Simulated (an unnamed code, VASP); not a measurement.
## BP in two plane-wave programs

Aim: how closely do two programs agree when they are given the same cell, functional and k mesh? The cell is taken from a series of runs on this material, whose earlier steps may have relaxed, scaled, displaced or heated it; both programs get it as it stands.

Method: plane waves, with VASP 6.6.1 beside it; LDA, in the unnamed code.

### 1. The structure

It takes space group I-4m2 (No. 119, tetragonal). The conventional cell has a = 3.145 Å, b = 3.145 Å, c = 4.629 Å, α = 90.00°, β = 90.00°, γ = 90.00°. Nearest to B lie 4 P at 1.95 Å. Nearest to P lie 4 B at 1.95 Å. Farther neighbours are not listed.

Structure file:

```xyz
2
Lattice="0.0000 2.2236 2.3144 2.2236 0.0000 2.3144 2.2236 2.2236 0.0000" Properties=species:S:1:pos:R:3 pbc="T T T"
B     0.0000    0.0000    0.0000
P     3.3354    3.3354    3.4716
```

### 2. VASP: single point, LDA, pair 1

A single point takes one fixed geometry, so differences don't come from the geometry; what else differs is listed under the comparison.

Lines of VASP's logs that name or quote its potential files are left out.

Input file INCAR:

```
SYSTEM = BP
PREC = Accurate
ENCUT = 500
EDIFF = 1E-06
NELM = 120
ISMEAR = -1
SIGMA = 0.02
LREAL = .FALSE.
ALGO = Normal
GGA = PW92
NBANDS = 10
LORBIT = 11
LWAVE = .FALSE.
LCHARG = .FALSE.
ISIF = 2
LASPH = .TRUE.
GGA_COMPAT = .FALSE.
EFERMI = MIDGAP
```

Input file POSCAR:

```
BP
1.0
    0.0000000000      2.2236200000      2.3143800000
    2.2236200000      0.0000000000      2.3143800000
    2.2236200000      2.2236200000      0.0000000000
B P
1 1
Direct
    0.0000000000      0.0000000000      0.0000000000
    0.7500000000      0.7500000000      0.7500000000
```

Input file KPOINTS:

```
Automatic mesh
0
Gamma
8 8 8
0 0 0
```

The projector-augmented-wave data sets are B and P (LDA family, release 64).

The run is started by

```console
mpirun -np 1 vasp_std
```

Numbers of over 12 decimals in the logs are rounded to 6 here.

Output:

```text
[banner, memory and clock lines left out]
running    1 mpi-ranks, on    1 nodes
 distrk:  each k-point on    1 cores,    1 groups
 distr:  one band on    1 cores,    1 groups

 POSCAR found type information on POSCAR B P
 POSCAR found :  2 types and       2 ions
|                                                                             |
|               ----> ADVICE to this user running VASP <----                  |
|                                                                             |
|     You enforced a specific xc type in the INCAR file but a different       |
|     [... a line on the potential file left out ...]
|     I HOPE YOU KNOW WHAT YOU ARE DOING!                                     |
|                                                                             |

 LDA part: xc-table for (Slater(with rela. corr.)+PW92), standard interpolation
 POSCAR, INCAR and KPOINTS ok, starting setup
 FFT: planning ... GRIDC
 FFT: planning ... GRID_SOFT
 FFT: planning ... GRID
 WAVECAR not read
 entering main loop
       N       E                     dE             d eps       ncg     rms          rms(c)
DAV:   1     0.755094811959E+01    0.75509E+01   -0.39325E+03  1180   0.698E+02
DAV:   2    -0.146796587482E+02   -0.22231E+02   -0.21017E+02  1692   0.108E+02
DAV:   3    -0.152480510538E+02   -0.56839E+00   -0.56727E+00  1458   0.165E+01
DAV:   4    -0.152502225869E+02   -0.21715E-02   -0.21712E-02  1536   0.115E+00
DAV:   5    -0.152502301248E+02   -0.75379E-05   -0.75375E-05  1414   0.618E-02    0.754E+00
DAV:   6    -0.145101166421E+02    0.74011E+00   -0.17410E+00  1322   0.614E+00    0.399E+00
DAV:   7    -0.143913366990E+02    0.11878E+00   -0.27944E-01  1526   0.283E+00    0.129E+00
DAV:   8    -0.143783092256E+02    0.13027E-01   -0.34939E-02  1404   0.104E+00    0.241E-01
DAV:   9    -0.143783363323E+02   -0.27107E-04   -0.74652E-04  1344   0.204E-01    0.158E-01
DAV:  10    -0.143783328878E+02    0.34445E-05   -0.14208E-04  1312   0.719E-02    0.340E-02
DAV:  11    -0.143783347708E+02   -0.18830E-05   -0.60918E-06  1432   0.135E-02    0.366E-02
DAV:  12    -0.143783344379E+02    0.33291E-06   -0.18226E-06   734   0.623E-03
   1 F= -.14378334E+02 E0= -.14378334E+02  d E =-.210581E-11
```

OUTCAR, selected parts (step 2):

```text
ion  position               nearest neighbor table
   1  0.000  0.000  0.000-   2 1.95   2 1.95   2 1.95   2 1.95
   2  0.750  0.750  0.750-   1 1.95   1 1.95   1 1.95   1 1.95

  LATTYP: Found a body centered tetragonal cell.
 ALAT       =     3.1446735616
 C/A-ratio  =     1.4719365649

 Subroutine GETGRP returns: Found  8 space group operations
 (whereof  8 operations were pure point group operations)

The static configuration has the point symmetry D_2d.

 Found     59 irreducible k-points:

   k-points           NKPTS =     59   k-points in BZ     NKDIM =     59   number of bands    NBANDS=     10

   dimension x,y,z NGX =    24 NGY =   24 NGZ =   24
   dimension x,y,z NGXF=    48 NGYF=   48 NGZF=   48

   ENCUT  =  500.0 eV  36.75 Ry    6.06 a.u.   5.85  5.85  5.73*2*pi/ulx,y,z

   NELECT =       8.0000    total number of electrons

 k-points in reciprocal lattice and weights: Automatic mesh
   0.00000000  0.00000000  0.00000000       0.002
   0.12500000  0.00000000  0.00000000       0.016
   0.25000000  0.00000000  0.00000000       0.016
   0.37500000  0.00000000  0.00000000       0.016
   0.50000000  0.00000000  0.00000000       0.008
   0.12500000  0.12500000  0.00000000       0.004
   0.25000000  0.12500000  0.00000000       0.016
   0.37500000  0.12500000  0.00000000       0.016
   0.50000000  0.12500000  0.00000000       0.016
[...]
-0.37500000  0.12500000  0.50000000       0.008
  -0.25000000  0.25000000  0.50000000       0.004

 average (electrostatic) potential at core
       1 -29.7108       2 -82.0349

 E-fermi :   8.2444

 k-point     1 :       0.0000    0.0000    0.0000
  band No.  band energies     occupation
      1      -7.9138      2.00000
      2       7.3836      2.00000
      3       7.7969      2.00000
      4       7.7969      2.00000
      5      11.0077      0.00000
      6      11.0077      0.00000
      7      11.2240      0.00000
      8      15.3145      0.00000
      9      19.0582      0.00000
    ...

 k-point     2 :       0.1250    0.0000    0.0000
  band No.  band energies     occupation
      1      -7.6281      2.00000
      2       5.7853      2.00000
      3       7.0804      2.00000
      4       7.3852      2.00000
      5      11.4699      0.00000
      6      11.6237      0.00000
      7      11.8789      0.00000
      8      16.0440      0.00000
      9      18.4908      0.00000
    ...

 k-point     3 :       0.2500    0.0000    0.0000
  band No.  band energies     occupation
      1      -6.7887      2.00000
      2       2.7786      2.00000
      3       6.3242      2.00000
      4       6.7387      2.00000
      5      11.5886      0.00000
      6      12.4960      0.00000
      7      12.5155      0.00000
      8      17.3227      0.00000
      9      18.4965      0.00000
    ...

  Total        0.2345808      0.2345808     -1.4039774      0.0000000      0.0000000      0.0000000
  in kB       16.4216676     16.4216676    -98.2844665      0.0000000      0.0000000      0.0000000
  external PRESSURE =     -21.8137105 kB  Pullay stress =       0.0000000 kB

  energy-cutoff  :      500.00
  volume of cell :       22.89
      direct lattice vectors                 reciprocal lattice vectors
     0.000000000  2.223620000  2.314380000    -0.224858564  0.224858564  0.216040581
     2.223620000  0.000000000  2.314380000     0.224858564 -0.224858564  0.216040581
     2.223620000  2.223620000  0.000000000     0.224858564  0.224858564 -0.216040581

 POSITION                                       TOTAL-FORCE (eV/Angst)
 -----------------------------------------------------------------------------------
      0.00000      0.00000      0.00000         0.000000      0.000000      0.000000
      3.33543      3.33543      3.47157        -0.000000     -0.000000     -0.000000
 -----------------------------------------------------------------------------------
    total drift:                                0.000000      0.000000     -0.000000

  FREE ENERGIE OF THE ION-ELECTRON SYSTEM (eV)
  ---------------------------------------------------
  free  energy   TOTEN  =       -14.3783344379 eV

  energy  without entropy=      -14.3783344379  energy(sigma->0) =      -14.37833444

 total charge
# of ion       s       p       d       tot
------------------------------------------
    1        0.665   1.305   0.000   1.970
    2        0.994   1.595   0.000   2.589
--------------------------------------------------
tot          1.659   2.900   0.000   4.559

[... 3 further parts left out ...]
```

The run ends at a pressure of -2.18 GPa.

### 3. The unnamed code: single point, LDA, pair 1

The unnamed code runs on its default PAW (the set named soft_2) files.

The same cell, functional (in two slightly different forms), mesh and smearing now go to the unnamed code, which takes its cutoff from its data sets.

Input file input.yaml:

```yaml
crystal:
  lattice:
    - [0.0, 2.22362, 2.31438]
    - [2.22362, 0.0, 2.31438]
    - [2.22362, 2.22362, 0.0]
  atoms:
    - { symbol: B, position: [0.0, 0.0, 0.0] }
    - { symbol: P, position: [0.75, 0.75, 0.75] }
kpoints:
  mp_grid: { grid: [8, 8, 8] }
hamiltonian:
  xc: lda
scf:
  occupations: { method: fermi_dirac, width: 0.02 }
  n_extra_bands: 4
output:
  eigenvalues: true
  forces: true
  stress: true
```

The run is started by

```console
dft run input.yaml --threads 14 --pin off --max-ram 73728MiB --backend cpu --events-out ev --progress --plain --runs-dir out
```

Output:

```text
scf.n_extra_bands = 4 over 4 filled bands (N_el = 8.0): the run solves 8 bands
Engine: dft, aarch64-unknown-linux-gnu
Pseudopotentials: kind: paw
Pseudopotential: B, paw, valence charge 3, recommended cutoff 420 eV (normal), B.paw
Pseudopotential: P, paw, valence charge 5, recommended cutoff 420 eV (normal), P.paw
Functional definition: SPW92
  exchange = slater_x
  correlation = pw_c
Crystal: 2 atoms, lattice volume = 22.887 Å³
Basis set: ecut = 420 eV, 443 PW (Γ)
Bands: 8, of which v1, the nominal top of the filled ones, is band 4 counted from 1 (3 counted from 0)
Symmetry: 8 space group operations
Space group: I-4m2 (ITA 119), of the structure as read, at distance tolerance 2.8e-5 Å
k-points: 59 of 512 (time reversal used)
Non-local potential: B, projectors of the file, l = 0: 2, l = 1: 2, l = 2: 1
Non-local potential: P, projectors of the file, l = 0: 2, l = 1: 2, l = 2: 2
PAW form: soft (Blöchl's): semilocal exchange-correlation on the pseudo side does not see the compensation charge
PAW frozen core: B, regenerated for the run's functional, and the local potential with it (the file was generated under x = pbe(κ = 0.804, μ = 0.219515), c = pbe(β = 0.066725))
PAW frozen core: P, regenerated for the run's functional, and the local potential with it (the file was generated under x = pbe(κ = 0.804, μ = 0.219515), c = pbe(β = 0.066725))
PAW one-centre angular grid: B, 110 points (default); XC on 64 Gauss nodes
PAW one-centre angular grid: P, 110 points (default); XC on 64 Gauss nodes
Initial density: superposition of atomic densities (neutral atoms: chi_scale 0, normalization atom), corrected by the library's trained network
Initial wavefunctions: pseudopotential atomic-orbital guess
Functional: x = slater, c = lda
SCF iter   1: F=—  HF=-876.614002 eV  |F-HF|=—  |Δ(HF+E_count)|=         —  Δρ=5.33e-3  dr2=5.09e-3  ethr=1.77e-3  ⟨swp⟩=6.3  Hψ=4380  notcnv=0
preconditioner: auto → none  [insulator: Δε(μ)=0.884 eV  Ē_g=12.850 eV  σ=0.020 eV  W_gap=1.00  n_scr=0 (ndim 8)  ℏωp=22.0 eV  f_vac=0.000  D(μ)=0.00/eV (n_scr^D=0)  ε∞_Penn≈3.9]
SCF iter   2: F=—  HF=-876.613016 eV  |F-HF|=—  |Δ(HF+E_count)|=   9.85e-4  Δρ=2.39e-3  dr2=8.34e-4  ethr=6.36e-5  ⟨swp⟩=2.4  Hψ=1280  notcnv=0
SCF iter   3: F=—  HF=-876.612820 eV  |F-HF|=—  |Δ(HF+E_count)|=   1.96e-4  Δρ=1.07e-3  dr2=1.23e-4  ethr=1.04e-5  ⟨swp⟩=2.7  Hψ=766  notcnv=0
SCF iter   4: F=—  HF=-876.612805 eV  |F-HF|=—  |Δ(HF+E_count)|=   1.52e-5  Δρ=4.01e-4  dr2=1.92e-5  ethr=1.53e-6  ⟨swp⟩=1.0  Hψ=472  notcnv=0
SCF iter   5: F=—  HF=-876.612802 eV  |F-HF|=—  |Δ(HF+E_count)|=   3.35e-6  Δρ=7.99e-5  dr2=1.04e-6  ethr=2.40e-7  ⟨swp⟩=1.0  Hψ=475  notcnv=0
SCF iter   6: F=-876.612802 eV  HF=-876.612802 eV  |F-HF|=1.86e-8  |Δ(HF+E_count)|=   1.79e-7  Δρ=1.00e-5  dr2=2.64e-8  ethr=1.25e-9  ⟨swp⟩=4.0  Hψ=2777  notcnv=0
SCF 1 converged in 6 iterations: F = -876.612802 eV  dr2 = 2.64e-8
  greatest PAW one-centre occupation: 0.771 electrons in one spin orbital (limit 2), on the P atom at site 1 (counted from 0), in its partial waves of l = 0
SCF converged after 6 iterations
Free energy (F): -876.612802 eV
Harris-Foulkes:  -876.612802 eV  (|F-HF|=1.86e-8)
Internal energy: -876.612802 eV  (E = F + TS)
E sigma→0 (E₀):  -876.612802 eV
Fermi energy:    9.918155 eV
--- Per-component energies (eV) ---
  E_band       = 22.410420
  E_kinetic    = 123.068792
  E_local      = -68.539449  (includes V_loc(G=0)·N_el)
  E_nonlocal   = 47.027060
  E_hartree    = 16.674578
  E_xc         = -94.755645
  E_vxc        = -100.999748  (∫ρ·V_xc dr)
  E_paw        = -612.730294  (= ΣΔE_a)
  E_vpaw       = -11.495564  (= ΣTr[D̂ρ^β])
  E_aug_tail   = -0.000000  (compensation charges beyond the density's cutoff)
  E_ewald      = -287.521029
  E_core_change = 0.163186  (= ΣΔE_core)
  E_smearing   = -0.000000  (= −TS)
  E_closure    = 0.000000  (closes the sum)
  Σ components = -876.612802   (vs F -876.612802, Δ=0.00e0)
--- Forces (eV/Å), atoms counted from 1 ---
  atom   1  B     -0.00000000     0.00000000    -0.00000000
  atom   2  P      0.00000000     0.00000000     0.00000000
  max |Σ_I F_I| component: 1.94e-16 eV/Å
--- Stress (GPa, compression-positive) ---
        1.917501       0.000000      -0.000000
        0.000000       1.917501       0.000000
        0.000000       0.000000      -9.527580
  P = ⅓ Tr σ = -1.8975 GPa (-18.975 kbar)
--- Band table (eV; the first three rows and the last of 59) ---
  k-point 0: bands = ["-6.2387", "9.0665", "9.4794", "9.4794", "12.6863", "12.6863", "12.9010", "16.9774"]
  k-point 1: bands = ["-5.9531", "7.4678", "8.7634", "9.0682", "13.1440", "13.3000", "13.5520", "17.7119"]
  k-point 2: bands = ["-5.1143", "4.4598", "8.0073", "8.4218", "13.2565", "14.1681", "14.1849", "18.9950"]
  k-point 58: bands = ["-1.5713", "0.5077", "5.4496", "5.4496", "10.9046", "11.2581", "21.4781", "21.4781"]
```

Run time: 0.33 s. Hardware: 14 threads of Arm Neoverse V2, shared host; peak memory 0.29 GiB.

The run ends at a pressure of -1.90 GPa.

### 4. Differences

Known differences besides the potentials themselves: the cutoff is 420 eV in the unnamed code and 500 eV in VASP; VASP's log shows a relativistic correction to its local exchange, the unnamed code's none. Total energies have different zeros and are not compared.

Compared:

```
              quantity  unnamed  VASP  difference
        pressure (GPa)   -1.90  -2.18       +0.28
gap on the k mesh (eV)   0.891  0.895      -0.004
```

A gap on the mesh is an upper bound, since the band edges may lie between its points.

### 5. The unnamed code: single point, LDA, pair 2

A single point takes one fixed geometry, so differences don't come from the geometry; what else differs is listed under the comparison. The cell compared in this pair holds 22.62 Å³, against 22.89 Å³ for the pair before.

The cell is taken from a series of runs on this material, whose earlier steps may have relaxed, scaled, displaced or heated it; both programs get it as it stands.

Edit input.yaml of step 3 so:

```diff
@@ -2,4 +2,4 @@
   lattice:
-    - [0.0, 2.22362, 2.31438]
-    - [2.22362, 0.0, 2.31438]
+    - [0.0, 2.22362, 2.2873567999]
+    - [2.22362, 0.0, 2.2873567999]
     - [2.22362, 2.22362, 0.0]
```

Output:

```text
[...]
Crystal: 2 atoms, lattice volume = 22.620 Å³
Basis set: ecut = 420 eV, 443 PW (Γ)
Bands: 8, of which v1, the nominal top of the filled ones, is band 4 counted from 1 (3 counted from 0)
Symmetry: 8 space group operations
[...]
k-points: 59 of 512 (time reversal used)
[...]
Free energy (F): -876.625129 eV
[...]
Internal energy: -876.625129 eV  (E = F + TS)
E sigma→0 (E₀):  -876.625129 eV
Fermi energy:    10.075459 eV
[...]
--- Stress (GPa, compression-positive) ---
        2.817946       0.000000       0.000000
        0.000000       2.817946       0.000000
       -0.000000       0.000000      -5.220682
  P = ⅓ Tr σ = 0.1384 GPa (1.384 kbar)
--- Band table (eV; the first three rows and the last of 59) ---
[...]
[key lines of the parts left out:]
SCF converged after 6 iterations
```

Run time: 0.32 s. Hardware: 14 threads of Arm Neoverse V2, shared host; peak memory 0.29 GiB.

The run ends at a pressure of 0.14 GPa.

### 6. VASP: single point, LDA, pair 2

The same cell, functional (in two slightly different forms), mesh and smearing now go to VASP, with its own data sets.

INCAR is that of step 2.

Input file POSCAR:

```
BP
1.0
    0.0000000000      2.2236200000      2.2873567999
    2.2236200000      0.0000000000      2.2873567999
    2.2236200000      2.2236200000      0.0000000000
B P
1 1
Direct
    0.0000000000      0.0000000000      0.0000000000
    0.7500000000      0.7500000000      0.7500000000
```

KPOINTS is that of step 2.

The run is started by

```console
mpirun -np 1 vasp_std
```

Output:

```text
[banner, memory and clock lines left out]
running    1 mpi-ranks, on    1 nodes
[...]
[... a notice as in an earlier step ...]

 LDA part: xc-table for (Slater(with rela. corr.)+PW92), standard interpolation
 POSCAR, INCAR and KPOINTS ok, starting setup
[...]
entering main loop
       N       E                     dE             d eps       ncg     rms          rms(c)
DAV:   1     0.746413967100E+01    0.74641E+01   -0.39271E+03  1180   0.698E+02
DAV:   2    -0.147261981434E+02   -0.22190E+02   -0.21029E+02  1644   0.112E+02
DAV:   3    -0.152904522993E+02   -0.56425E+00   -0.56279E+00  1426   0.165E+01
DAV:   4    -0.152929707950E+02   -0.25185E-02   -0.25183E-02  1472   0.123E+00
[...]
DAV:  10    -0.143910417816E+02    0.36300E-05   -0.14052E-04  1310   0.716E-02    0.342E-02
DAV:  11    -0.143910436525E+02   -0.18709E-05   -0.65167E-06  1428   0.138E-02    0.374E-02
DAV:  12    -0.143910433303E+02    0.32229E-06   -0.18244E-06   732   0.629E-03
   1 F= -.14391043E+02 E0= -.14391043E+02  d E =-.342090E-12
```

[end of part 1 of 2]

[Lines on the potential files, build, host, timing and source positions are cut from VASP's logs without a mark.]

[Logs are printed without paths, hosts, clocks, repeated set-up lines and the standing remarks that a program may print on its own settings, such as how far it seeks lower states.]

[Hosts, paths, dates, database ids (printed as entryN), source tags and the programs' standing remarks are cut or masked in the printed files.]

[VASP runs that did not converge can be left out without a line of their own.]
